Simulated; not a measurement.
The system is MgSe.

```
CELL_PARAMETERS angstrom
4.22147 0.00000 0.00000
-2.11073 3.65590 0.00000
0.00000 0.00000 6.81672
ATOMIC_POSITIONS crystal
Se 0.33333 0.66667 0.37669
Se 0.66667 0.33333 0.87669
Mg 0.33333 0.66667 0.99831
Mg 0.66667 0.33333 0.49831
```

The cell comes from a database or a generator and needn't be the stable form of this composition.

Base run:

- Program: an electronic-structure code
- Functional: LDA
- Potentials or basis: all-electron LAPW, scalar-relativistic
- Cutoff: 205 eV (chosen from the basis error)
- Basis error allowed: 0.002 eV/atom
- k mesh: 7 × 7 × 4
- Occupations: fermi-dirac, width 0.05 eV
- Spin: no spin polarisation

Its results: band gap on the k mesh 2.39 eV, direct; pressure -1.8 GPa; largest force 0.008 eV/Å.

Problem. The run is repeated on the same cell with these changes: functional from LDA to r2SCAN. What comes out?

Solution. Band gap on the k mesh 3.36 eV, direct; pressure 0.0 GPa; largest force 0.008 eV/Å.

r2SCAN gives the wider gap, since meta-GGAs in the generalised Kohn-Sham scheme recover part of the derivative discontinuity.

Wall-clock times with 4 atoms in the input: LDA band structure, 18 s; r2SCAN band structure, 20 s. They ran on 2 threads of Arm Neoverse V2. This isn't a like-for-like benchmark. The hosts were shared with other jobs. The program was a development build.
